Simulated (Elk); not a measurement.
# MgSe in Elk: the effect of functional

Crystal: MgSe.

```
Se Mg
1.0
     0.00000    2.72550    2.72550
     2.72550    0.00000    2.72550
     2.72550    2.72550    0.00000
Se Mg
1 1
Direct
  0.50000 0.50000 0.50000
  0.00000 0.00000 0.00000
```

Alike in all runs:

| Item | Value |
| --- | --- |
| Program | Elk 11.2.3 (patched build) |
| Task | band structure |
| Potentials or basis | APW+lo |
| rgkmax | 8 |
| k mesh | 8 × 8 × 8 |
| Occupations | fermi-dirac, width 0.05 eV |
| Spin | no spin polarisation |

| functional | gap on the mesh (eV) |
| --- | --- |
| LDA | ? |
| PBEsol | 1.78 |
| TB-mBJ | 2.89 |

Q: What does the run with functional LDA give?

A: gap on the mesh 1.66 eV.

Caveats: this is a model potential without an energy functional, so only levels have meaning (some runs).

Time and hardware: 3 timed runs behind this (inputs of 2 atoms) needed 11 to 61 s of wall time each, on 2 threads of Arm Neoverse V2. The hosts were shared, so the times are rough.
